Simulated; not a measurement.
# CsPbF3: the band gap up the ladder of functionals

The task here is to estimate one member of a computed series from the others.

Program: an electronic-structure code. PAW datasets, plane waves. Calculated at 0 K for a non-magnetic cell.

## The structure to begin with

The cell was relaxed beforehand with r2SCAN.

The symmetry is Pm-3m (No. 221, cubic); a = 4.834 Å in the conventional setting, 22.60 Å³ an atom. Around Cs lie 12 F at 3.42 Å; around Pb lie 6 F at 2.42 Å; around F lie 2 Pb at 2.42 Å and 4 Cs at 3.42 Å.

Structure file:

Space group Pm-3m (No. 221). a = 4.834 Å, b = 4.834 Å, c = 4.834 Å, α = 90.00°, β = 90.00°, γ = 90.00°
```tsv
atom	site	symmetry	x	y	z
Cs	1b	m-3m	0.5000	0.5000	0.5000
Pb	1a	m-3m	0.0000	0.0000	0.0000
F	3d	4/mm.m	0.5000	0.0000	0.0000
```

The first run:

Contents of input.yaml:

```yaml
crystal:
  lattice:
    - [4.8343273073, 0.0, 0.0]
    - [0.0, 4.8343273073, 0.0]
    - [0.0, 0.0, 4.8343273073]
  atoms:
    - { symbol: Cs, position: [0.5, 0.5, 0.5] }
    - { symbol: Pb, position: [0.0, 0.0, 0.0] }
    - { symbol: F, position: [0.5, 0.0, 0.0] }
    - { symbol: F, position: [0.0, 0.5, 0.0] }
    - { symbol: F, position: [0.0, 0.0, 0.5] }
kpoints:
  mp_grid: { grid: [6, 6, 6] }
  band_path:
    path:
      - [[0.0, 0.0, 0.0], [-1.068705314924e-50, 0.5, 3.31988613579e-36], [0.5, 0.5, -1.560346483821e-34], [0.0, 0.0, 0.0], [0.5, 0.5, 0.5], [-1.068705314924e-50, 0.5, 3.31988613579e-36]]
      - [[0.5, 0.5, 0.5], [0.5, 0.5, -1.560346483821e-34]]
    npoints: 10
hamiltonian:
  xc: pbe
scf:
  occupations: { method: fermi_dirac, width: 0.02 }
  n_extra_bands: 5
output:
  forces: true
  stress: true
  eigenvalues: true
```

Command:

```sh
$ dft run input.yaml --threads 2 --pin off --max-ram 29491MiB --backend cpu --events-out ev --progress --plain --runs-dir out
```

Steps of the session up to this table: PBE band path; r2SCAN; Single point with HSE06; PBE+SOC; PBE0 at the same geometry; LDA; DDH-PBE0 at the same geometry; Hartree-Fock.

One table of the session follows, with a row left open; its other results are not shown here.

```
       level  gap (eV)
         PBE      2.79
      r2SCAN      3.19
       HSE06      3.82
     PBE+SOC      1.69
        PBE0      4.51
         LDA      2.63
    DDH-PBE0         ?
Hartree-Fock     10.08
```

Q: Estimate the row for DDH-PBE0 from the others.

As computed: gap (eV): 5.11. In the column «gap (eV)» it lies between PBE0 (4.51) and Hartree-Fock (10.08).

Meshes: PBE 6×6×6, r2SCAN 6×6×6, HSE06 4×4×4, PBE+SOC 6×6×6, PBE0 4×4×4, LDA 6×6×6, DDH-PBE0 4×4×4, Hartree-Fock 4×4×4

What this shows: PBE+SOC gives the least gap, 1.69 eV, and Hartree-Fock the largest, 10.08 eV. Against HSE06, PBE is short by 1.03 eV, at 73 % of it, and r2SCAN 83 %. PBE0 lies 0.69 eV above HSE06, which differs from it by screening the long-range exchange.

To keep in mind: Warnings in the runs' records: stress exchange threshold loose, stress scf threshold loose.

Time and hardware: 8 timed runs behind this (inputs of 5 atoms) took 2.2 s to 2.7 min of wall time each (median 56 s), on 2 threads of AMD EPYC 7R13 (Zen 3), plus one NVIDIA H100 GPU for 5 of the runs. Of these: LDA single point, 2.2 s on 2 threads; PBE band structure, 3.4 s on 2 threads; r2SCAN single point, 4.5 s on 2 threads; PBE0 single point, 77 s on one NVIDIA H100 GPU, with 2 threads; HSE06 single point, 86 s on one NVIDIA H100 GPU, with 2 threads. The times give a sense of scale, and aren't a controlled comparison. The hosts were shared, and the program was a development build.
